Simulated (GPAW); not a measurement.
Crystal: Ta.

```
CELL_PARAMETERS angstrom
-1.65128 1.65128 1.65128
1.65128 -1.65128 1.65128
1.65128 1.65128 -1.65128
ATOMIC_POSITIONS crystal
Ta 0.00000 0.00000 0.00000
```

| Item | Value |
| --- | --- |
| Program | GPAW 26.7.0 |
| Task | relaxation of cell and atoms |
| Functional | revPBE |
| Dispersion | D3(BJ) |
| Potentials or basis | the program's PAW data sets (release 1.2.1) made for this functional |
| Cutoff | 600 eV |
| Basis | pw |
| k mesh | 11 × 11 × 11 |
| Occupations | fermi-dirac, width 0.05 eV |
| Spin | no spin polarisation |

At the start: pressure -5.2 GPa; volume 18.01 Å³/atom.

Question: How do energy, volume and symmetry change on relaxing?

Answer: Over 3 steps the energy falls by 8.5 meV/atom and the volume is 17.55 Å³/atom (-2.6 %); space group Im-3m (No. 229, to 0.05 Å).

Step by step:
| step | energy change (eV) | largest force (eV/Å) | pressure (GPa) | volume (Å³) |
| --- | --- | --- | --- | --- |
| 1 | 0.0000 | 0.0000 | -5.23 | 18.01 |
| 2 | -0.0085 | 0.0000 | -0.19 | 17.56 |
| 3 | -0.0085 | 0.0000 | 0.01 | 17.55 |

Final structure:
```xyz
1
Lattice="-1.6369 1.6369 1.6369 1.6369 -1.6369 1.6369 1.6369 1.6369 -1.6369" Properties=species:S:1:pos:R:3 pbc="T T T"
Ta    0.0000    0.0000    0.0000
```

Caveat: the real-space grid changes only in steps as the cell moves; pairwise dispersion overbinds metals, which lowers pressure and volume.

Cost: the revPBE+D3(BJ) cell relaxation behind this took 33 s on one thread of Arm Neoverse V1. The host was shared, so the time is rough.
